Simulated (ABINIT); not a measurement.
# HBr (P1) in ABINIT: reference runs

Reference runs on HBr: the cell as given and a disturbed copy.

All numbers are computed with ABINIT 10.8.3 (patched build); they aren't measurements. Logs are shortened: lines on timing, memory, paths and dates and some standing lists are left out, and cuts for length are marked. The log counts tension as positive stress, the text compression.

### Step 1. Starting point

The typed cell holds 2 atoms: a = 3.354 Å, b = 4.373 Å, c = 4.573 Å, α = 81.92°, β = 68.49°, γ = 67.45°.

The cell comes from a database or a generator and needn't be the stable form of this composition.

### Step 2. Single point, PBE

Contents of run.abi:

```
pp_dirpath "./"
pseudos "Br.GGA_PBE-JTH.xml, H.GGA_PBE-JTH.xml"

structure "poscar:POSCAR"
natom 2
chkprim 0
chksymtnons 0
tolsym 1.0e-6

ecut 25.0
pawecutdg 47.0
pawxcdev 0

kptopt 1
ngkpt 9 7 6
nshiftk 1
shiftk 0.0 0.0 0.0

ixc 11

nband 8
occopt 3
tsmear 0.05 eV

nstep 100
tolvrs 1.0e-9

iomode 3
prtwf 0
prteig 0
prtebands 0
enunit 1
prtden 1
prtvha 1
prtvclmb 1
prtpot 1
```

Contents of POSCAR:

```
HBr
1.0
    3.3537760000      0.0000000000      0.0000000000
    1.6768880000      4.0388150000      0.0000000000
    1.6768880000      0.0000000000      4.2544000000
Br H
1 1
Direct
    0.5097660000      0.9972760000      0.9887460000  Br
    0.0152700000      0.0012570000      0.9965290000  H
```

Potentials or basis: JTH PAW PBE v2.0.

The run is started by

```console
$ abinit run.abi > log 2>&1
```

run.abo:

```text
.Version 10.8.3 of ABINIT
 Symmetries : space group P1 (#  1); Bravais aP (primitive triclinic)
================================================================================
 Values of the parameters that define the memory need of the present run
     intxc =       0    ionmov =       0      iscf =      17    lmnmax =       8
     lnmax =       4     mgfft =      40  mpssoang =       2    mqgrid =    3001
     natom =       2  nloc_mem =       2    nspden =       1   nspinor =       1
    nsppol =       1      nsym =       1    n1xccc =       1    ntypat =       2
    occopt =       3   xclevel =       2
       mpw =        2337          nfft =       48000          nkpt =         190
 PAW method is used; the additional fine FFT grid is defined by:
   mgfftf=        54    nfftf =    116640
================================================================================
================================================================================

--------------------------------------------------------------------------------
------------- Echo of variables that govern the present computation ------------
--------------------------------------------------------------------------------
 -outvars: echo values of preprocessed input variables --------
            acell      1.0000000000E+00  1.0000000000E+00  1.0000000000E+00 Bohr
              amu      7.99040000E+01  1.00794000E+00
          chkprim           0
      chksymtnons           0
             ecut      2.50000000E+01 Hartree
           enunit           1
                       outvar_i_n : Printing only first  50 k-points.
              ixc          11
                       outvar_i_n : Printing only first  50 k-points.
         kptrlatt        9    0    0      0    7    0      0    0    6
          kptrlen      5.18497398E+01
            natom           2
            nband           8
            ngfft          30      40      40
          ngfftdg          40      54      54
             nkpt         190
            nstep         100
             nsym           1
           ntypat           2
                       prtocc : prtvol=0, do not print more k-points.
           occopt           3
        pawecutdg      4.70000000E+01 Hartree
         pawxcdev           0
        prtebands           0
           prteig           0
           prtpot           1
         prtvclmb           1
           prtvha           1
            prtwf           0
            rprim      6.3377181276E+00  0.0000000000E+00  0.0000000000E+00
                       3.1688590638E+00  7.6322542232E+00  0.0000000000E+00
                       3.1688590638E+00  0.0000000000E+00  8.0396508301E+00
          spgroup           1
           tolsym      1.00000000E-06
           tolvrs      1.00000000E-09
           tsmear      1.83746611E-03 Hartree
            typat      1  2
           useylm           1
                       outvars : Printing only first  50 k-points.
           xangst      5.0399774360E+00  4.0278132679E+00  4.2065209824E+00
                       1.7243875295E+00  5.0767904550E-03  4.2396329776E+00
            xcart      9.5241770347E+00  7.6114639627E+00  7.9491725996E+00
                       3.2586201657E+00  9.5937435586E-03  8.0117452020E+00
             xred      5.0976600000E-01  9.9727600000E-01  9.8874600000E-01
                       1.5270000000E-02  1.2570000000E-03  9.9652900000E-01
            znucl       35.00000    1.00000

================================================================================

 chkinp: Checking input parameters for consistency.

================================================================================
== DATASET  1 ==================================================================

--- !DatasetInfo
iteration_state: {dtset: 1, }
dimensions: {natom: 2, nkpt: 190, mband: 8, nsppol: 1, nspinor: 1, nspden: 1, mpw: 2337, }
cutoff_energies: {ecut:  25.0, pawecutdg:  47.0, }
electrons: {nelect:   8.00000000E+00, charge:   0.00000000E+00, occopt:   3.00000000E+00, tsmear:   1.83746611E-03, }
meta: {optdriver: 0, ionmov: 0, optcell: 0, iscf: 17, paral_kgb: 0, }
...

 Exchange-correlation functional for the present dataset will be:
  GGA: Perdew-Burke-Ernzerhof functional - ixc=11
  J.P.Perdew, K.Burke, M.Ernzerhof, PRL 77, 3865 (1996)

 Real(R)+Recip(G) space primitive vectors, cartesian coordinates (Bohr,Bohr^-1):
 R(1)=  6.3377181  0.0000000  0.0000000  G(1)=  0.1577855 -0.0655114 -0.0621918
 R(2)=  3.1688591  7.6322542  0.0000000  G(2)=  0.0000000  0.1310229  0.0000000
 R(3)=  3.1688591  0.0000000  8.0396508  G(3)=  0.0000000  0.0000000  0.1243835
 Unit cell volume ucvol=  3.8888656E+02 bohr^3
 Angles (23,13,12)=  8.19167361E+01  6.84879313E+01  6.74521138E+01 degrees

 Coarse grid specifications (used for wave-functions):

 getcut: wavevector=  0.0000  0.0000  0.0000  ngfft=  30  40  40
         ecut(hartree)=     25.000   => boxcut(ratio)=   2.05812

 Fine grid specifications (used for densities):

 getcut: wavevector=  0.0000  0.0000  0.0000  ngfft=  40  54  54
         ecut(hartree)=     47.000   => boxcut(ratio)=   2.02546

--- Pseudopotential description ------------------------------------------------
- pspini: atom type   1  psp file is ./Br.GGA_PBE-JTH.xml
 Pseudopotential format is: paw10
 basis_size (lnmax)=  4 (lmn_size=  8), orbitals=   0   0   1   1
 Spheres core radius: rc_sph= 2.20918964
 Shapefunction is BESSEL type: shapef(r,l)=aa(1,l)*jl(q(1,l)*r)+aa(2,l)*jl(q(2,l)*r)
 Radius for shape functions =  2.00422552
 Compensation charge density is not taken into account in XC energy/potential

- pspini: atom type   2  psp file is ./H.GGA_PBE-JTH.xml
 Pseudopotential format is: paw10
 basis_size (lnmax)=  3 (lmn_size=  5), orbitals=   0   0   1
 Spheres core radius: rc_sph= 0.99495033
 Shapefunction is SIN type: shapef(r)=[sin(pi*r/rshp)/(pi*r/rshp)]**2
 Radius for shape functions =  0.79672474
 Compensation charge density is not taken into account in XC energy/potential

   2.42167675E+02                                ecore*ucvol(ha*bohr**3)
--------------------------------------------------------------------------------

================================================================================

--- !BeginCycle
iteration_state: {dtset: 1, }
solver: {iscf: 17, nstep: 100, nline: 4, wfoptalg: 10, }
tolerances: {tolvrs: 1.00E-09, }
...

     iter   Etot(hartree)      deltaE(h)  residm     nres2
 ETOT  1  -14.168976727517    -1.417E+01 4.132E-02 7.519E-01
 ETOT  2  -14.179792422957    -1.082E-02 3.199E-03 1.029E-01
 ETOT  3  -14.179802830392    -1.041E-05 6.803E-04 7.061E-03
 ETOT  4  -14.179858377958    -5.555E-05 1.234E-03 8.775E-04
 ETOT  5  -14.179869051531    -1.067E-05 3.919E-04 4.515E-05
 ETOT  6  -14.179869696747    -6.452E-07 3.891E-04 4.939E-06
 ETOT  7  -14.179869825586    -1.288E-07 1.487E-04 2.119E-07
 ETOT  8  -14.179869828527    -2.941E-09 1.277E-04 1.936E-08
 ETOT  9  -14.179869828554    -2.754E-11 9.787E-05 5.698E-09
 ETOT 10  -14.179869828573    -1.845E-11 7.779E-05 2.531E-10

 At SCF step   10       nres2   =  2.53E-10 < tolvrs=  1.00E-09 =>converged.

 Cartesian components of stress tensor (hartree/bohr^3)
  sigma(1 1)= -2.57412627E-05  sigma(3 2)= -1.72761271E-07
  sigma(2 2)= -7.78535115E-06  sigma(3 1)= -2.13341980E-06
  sigma(3 3)= -3.38430103E-06  sigma(2 1)= -1.04691082E-06

--- !ResultsGS
iteration_state: {dtset: 1, }
comment   : Summary of ground state results
lattice_vectors:
- [  6.3377181,   0.0000000,   0.0000000, ]
- [  3.1688591,   7.6322542,   0.0000000, ]
- [  3.1688591,   0.0000000,   8.0396508, ]
lattice_lengths: [   6.33772,    8.26396,    8.64162, ]
lattice_angles: [ 81.917,  68.488,  67.452, ] # degrees, (23, 13, 12)
lattice_volume:   3.8888656E+02
convergence: {deltae: -1.845E-11, res2:  2.531E-10, residm:  7.779E-05, diffor: null, }
etotal    :  -1.41798698E+01
entropy   :   0.00000000E+00
fermie    :  -1.31099148E-01
cartesian_stress_tensor: # hartree/bohr^3
- [ -2.57412627E-05,  -1.04691082E-06,  -2.13341980E-06, ]
- [ -1.04691082E-06,  -7.78535115E-06,  -1.72761271E-07, ]
- [ -2.13341980E-06,  -1.72761271E-07,  -3.38430103E-06, ]
pressure_GPa:   3.6199E-01
xred      :
- [  5.0977E-01,   9.9728E-01,   9.8875E-01, Br]
- [  1.5270E-02,   1.2570E-03,   9.9653E-01,  H]
cartesian_forces: # hartree/bohr
- [ -1.31425463E-02,  -1.05877264E-03,  -2.17492790E-03, ]
- [  1.31425463E-02,   1.05877264E-03,   2.17492790E-03, ]
force_length_stats: {min:   1.33633017E-02, max:   1.33633017E-02, mean:   1.33633017E-02, }
...

 Integrated electronic density in atomic spheres:
 ------------------------------------------------
 Atom  Sphere_radius  Integrated_density
    1        2.20919          4.96941560
    2        0.99495          0.37434636

================================================================================

 ----iterations are completed or convergence reached----

 Mean square residual over all n,k,spin=   19.352E-08; max=  77.789E-06
 reduced coordinates (array xred) for    2 atoms
       0.509766000000      0.997276000000      0.988746000000
       0.015270000000      0.001257000000      0.996529000000
 rms dE/dt=  6.5593E-02; max dE/dt=  8.3306E-02; dE/dt below (all hartree)
    1       0.083305918344      0.049723070472      0.059128739608
    2      -0.083281589211     -0.049732327199     -0.059136335918

 cartesian coordinates (angstrom) at end:
    1      5.03997743595200     4.02781326794000     4.20652098240000
    2      1.72438752948800     0.00507679045500     4.23963297760000

 cartesian forces (hartree/bohr) at end:
    1     -0.01314254627608    -0.00105877263915    -0.00217492789722
    2      0.01314254627608     0.00105877263915     0.00217492789722
 frms,max,avg= 7.7153059E-03 1.3142546E-02  -1.919E-06  1.403E-06  1.229E-06 h/b

 cartesian forces (eV/Angstrom) at end:
    1     -0.67581690187783    -0.05444427812914    -0.11183928916296
    2      0.67581690187783     0.05444427812914     0.11183928916296
 frms,max,avg= 3.9673698E-01 6.7581690E-01  -9.870E-05  7.216E-05  6.320E-05 e/A
 length scales=  1.000000000000  1.000000000000  1.000000000000 bohr
              =  0.529177210544  0.529177210544  0.529177210544 angstroms
 Fermi (or HOMO) energy (eV) =  -3.56739   Average Vxc (eV)=  -6.31220
 Eigenvalues (   eV  ) for nkpt= 190  k points:
 kpt#   1, nband=  8, wtk=  0.00265, kpt=  0.0000  0.0000  0.0000 (reduced coord)
 -18.47913   -4.87747   -4.72081   -4.69619   -2.69067    1.54671    5.10797   10.14751
 prteigrs : prtvol=0 or 1, do not print more k-points.

--- !EnergyTerms
iteration_state     : {dtset: 1, }
comment             : Components of total free energy in Hartree
kinetic             :  5.23481966474814E+00
hartree             :  3.67367319336474E+00
xc                  : -6.46249820242160E+00
Ewald energy        : -9.20102870280274E+00
psp_core            :  6.22720605189327E-01
local_psp           : -1.06363270430285E+01
PAW spherical_terms :  2.58876996383514E+00
internal            : -1.41798705211155E+01
'-kT*entropy'       : -1.86448040609171E-09
total_energy        : -1.41798705229800E+01
total_energy_eV     : -3.85853933718809E+02
...

--- !EnergyTermsDC
iteration_state     : {dtset: 1, }
comment             : '"Double-counting" decomposition of free energy'
band_energy         : -2.66075908332121E+00
Ewald energy        : -9.20102870280274E+00
psp_core            :  6.22720605189327E-01
xc_dc               : -5.29156329495720E+00
PAW spherical_terms :  2.35076064918348E+00
internal            : -1.41798698267084E+01
'-kT*entropy'       : -1.86448040609171E-09
total_energy_dc     : -1.41798698285728E+01
total_energy_dc_eV  : -3.85853914823028E+02
...

--- !EnergyTermsWithPAWCore
iteration_state     : {dtset: 1, }
comment             : 'Components of total free energy, including PAW core contributions'
Total energy        : -2.60705150271232E+03
Total energy DC     : -2.60705150201791E+03
Total energy (eV)   : -7.09414854034700E+04
Total energy DC (eV): -7.09414853845742E+04
...

 Cartesian components of stress tensor (hartree/bohr^3)
  sigma(1 1)= -2.57412627E-05  sigma(3 2)= -1.72761271E-07
  sigma(2 2)= -7.78535115E-06  sigma(3 1)= -2.13341980E-06
  sigma(3 3)= -3.38430103E-06  sigma(2 1)= -1.04691082E-06

-Cartesian components of stress tensor (GPa)         [Pressure=  3.6199E-01 GPa]
- sigma(1 1)= -7.57334095E-01  sigma(3 2)= -5.08281207E-03
- sigma(2 2)= -2.29052939E-01  sigma(3 1)= -6.27673776E-02
- sigma(3 3)= -9.95695740E-02  sigma(2 1)= -3.08011797E-02

== END DATASET(S) ==============================================================
================================================================================

 -outvars: echo values of variables after computation  --------
            acell      1.0000000000E+00  1.0000000000E+00  1.0000000000E+00 Bohr
           etotal     -1.4179869829E+01
            fcart     -1.3142546276E-02 -1.0587726391E-03 -2.1749278972E-03
                       1.3142546276E-02  1.0587726391E-03  2.1749278972E-03
            rprim      6.3377181276E+00  0.0000000000E+00  0.0000000000E+00
                       3.1688590638E+00  7.6322542232E+00  0.0000000000E+00
                       3.1688590638E+00  0.0000000000E+00  8.0396508301E+00
           strten     -2.5741262693E-05 -7.7853511505E-06 -3.3843010313E-06
                      -1.7276127075E-07 -2.1334198027E-06 -1.0469108183E-06
           xangst      5.0399774360E+00  4.0278132679E+00  4.2065209824E+00
                       1.7243875295E+00  5.0767904550E-03  4.2396329776E+00
             xred      5.0976600000E-01  9.9727600000E-01  9.8874600000E-01
                       1.5270000000E-02  1.2570000000E-03  9.9652900000E-01
 Calculation completed.
```

It took 99 s on 1 thread of Intel Xeon Platinum 8259CL at 2.50GHz (Skylake/Cascade Lake), shared host; peak memory 0.21 GiB.

What came out:

| Quantity | Value |
| --- | --- |
| Free energy | -385.8539 eV |
| Pressure | 0.4 GPa |
| Largest force | 0.687 eV/Å |
| Band gap on the k mesh | 1.53 eV, indirect (least direct gap 1.88 eV) |

Forces in eV/Å, atoms in the order of the input:
```
Br  -0.676 -0.054 -0.112
H    0.676  0.054  0.112
```

Stress tensor (GPa, compression positive):
```
0.76 0.03 0.06
0.03 0.23 0.01
0.06 0.01 0.10
```

Levels at points of the mesh, in eV from the valence-band top:
| k point | band 1 | band 2 | band 3 | band 4 | band 5 | band 6 | band 7 | band 8 |
| --- | --- | --- | --- | --- | --- | --- | --- | --- |
| (0.00, 0.00, 0.00) | -14.12 | -0.52 | -0.36 | -0.34 | 1.67 | 5.91 | 9.47 | 14.51 |
| (0.00, 0.00, 0.50) | -14.07 | -1.35 | -0.40 | -0.27 | 1.62 | 8.29 | 9.27 | 12.12 |

Caveat: an odd mesh through Γ misses points on the zone boundary, where band edges often lie; the atomic spheres overlap. A hybrid or GW would open this gap; PBE tends to underestimate it.

### Step 3. Single point, PBE (atoms moved at random, drawn with an rms of 0.05 Å)

Contents of run.abi:

```
# Pseudopotentials
pp_dirpath "./"
pseudos "Br.GGA_PBE-JTH.xml, H.GGA_PBE-JTH.xml"

# Structure
acell 6.3377181233 8.2639562076 8.6416232928
rprim
     1.0000000000     0.0000000000     0.0000000000
     0.3834554519     0.9235593735     0.0000000000
     0.3666971996     0.0000000000     0.9303403484
ntypat 2
znucl 35 1
natom 2
typat 1 2
xred
     0.5113130000     0.9963840000     0.9859350000
     0.0129830000    -0.0046430000     0.9938770000
chkprim 0
chksymtnons 0
tolsym 1.0e-6

# Plane-wave basis
ecut 25.0
pawecutdg 47.0
pawxcdev 0

# k points
kptopt 1
ngkpt 9 7 6
nshiftk 1
shiftk 0.0 0.0 0.0

# Exchange and correlation
ixc 11

# Bands and occupations
nband 8
occopt 3
tsmear 0.05 eV

# SCF cycle
nstep 100
tolvrs 1.0e-9

# Output
iomode 3
prtwf 0
prteig 0
prtebands 0
enunit 1
prtden 1
prtvha 1
prtvclmb 1
prtpot 1
```

Potentials or basis: JTH PAW PBE v2.0.

The run is started by

```console
$ abinit run.abi > log 2>&1
```

Wall time 1.8 min (1 thread of Intel Xeon Platinum 8259CL at 2.50GHz (Skylake/Cascade Lake), shared host); peak memory 0.21 GiB.

It converged, with:

```
Free energy            : -385.8430 eV
Pressure               : 0.3 GPa
Largest force          : 0.347 eV/Å
Band gap on the k mesh : 1.46 eV, indirect (least direct gap 1.82 eV)
```

Forces on the atoms (eV/Å):
```
Br  -0.326  0.015 -0.119
H    0.326 -0.015  0.119
```

Stress tensor (GPa, compression positive):
```
0.57 0.00 0.03
0.00 0.23 0.00
0.03 0.00 0.10
```

Levels at points of the mesh, in eV from the valence-band top:
```tsv
k point	band 1	band 2	band 3	band 4	band 5	band 6	band 7	band 8
(0.00, 0.00, 0.00)	-14.12	-0.52	-0.34	-0.31	1.60	5.91	9.47	14.51
(0.00, 0.00, 0.50)	-14.07	-1.35	-0.35	-0.27	1.55	8.29	9.27	12.12
```

Caveat: an odd mesh through Γ misses points on the zone boundary, where band edges often lie; the atomic spheres overlap.
